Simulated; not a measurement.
## How long does this run take?

```yaml
crystal:
  lattice:
    - [0.0, 5.02216871, 5.02216871]
    - [5.02216871, 0.0, 5.02216871]
    - [5.02216871, 5.02216871, 0.0]
  atoms:
    - { symbol: Lu, position: [0.625, 0.625, 0.125] }
    - { symbol: Lu, position: [0.625, 0.625, 0.625] }
    - { symbol: Lu, position: [0.625, 0.125, 0.625] }
    - { symbol: Lu, position: [0.125, 0.625, 0.625] }
    - { symbol: Pt, position: [0.125, 0.125, 0.125] }
    - { symbol: Pt, position: [0.625, 0.125, 0.125] }
    - { symbol: Pt, position: [0.125, 0.125, 0.625] }
    - { symbol: Pt, position: [0.125, 0.625, 0.125] }
    - { symbol: O, position: [0.03044145, 0.46955855, 0.46955855] }
    - { symbol: O, position: [0.78044145, 0.78044145, 0.21955855] }
    - { symbol: O, position: [0.78044145, 0.21955855, 0.21955855] }
    - { symbol: O, position: [0.46955855, 0.03044145, 0.46955855] }
    - { symbol: O, position: [0.75, 0.75, 0.75] }
    - { symbol: O, position: [0.03044145, 0.46955855, 0.03044145] }
    - { symbol: O, position: [0.03044145, 0.03044145, 0.46955855] }
    - { symbol: O, position: [0.21955855, 0.78044145, 0.21955855] }
    - { symbol: O, position: [0.21955855, 0.21955855, 0.78044145] }
    - { symbol: O, position: [0.78044145, 0.21955855, 0.78044145] }
    - { symbol: O, position: [0.5, 0.5, 0.5] }
    - { symbol: O, position: [0.46955855, 0.03044145, 0.03044145] }
    - { symbol: O, position: [0.46955855, 0.46955855, 0.03044145] }
    - { symbol: O, position: [0.21955855, 0.78044145, 0.78044145] }
kpoints:
  mp_grid: { grid: [4, 4, 4] }
scf:
  occupations: { method: fermi_dirac, width: 0.02 }
hamiltonian:
  xc: pbe
  pseudopotentials: { kind: paw }
output:
  forces: true
  stress: true
  populations: true
  efg:
    quadrupole_moments_barn: { Lu: 3.49, O: -0.02558 }
    contact_densities: true
```

```sh
dft run input.yaml --threads 1 --pin off --max-ram 2560MiB --backend cpu --events-out ev --progress --plain --runs-dir out
```

It runs on 1 thread of Arm Neoverse V1 (aarch64; 8 cores open to the job, memory cap 2.5 GiB, no GPU), a shared host with a load of 0.3 a core.

**Question.** Estimate the wall time and the peak memory.

**Answer.** About 48 s of wall time (48 s of CPU time) and 0.78 GiB. The run holds 256 valence electrons in 154 bands, about 4957 plane waves a k-point and 8 irreducible k-points, and took 10 SCF iterations. Times on a shared host vary by tens of per cent.
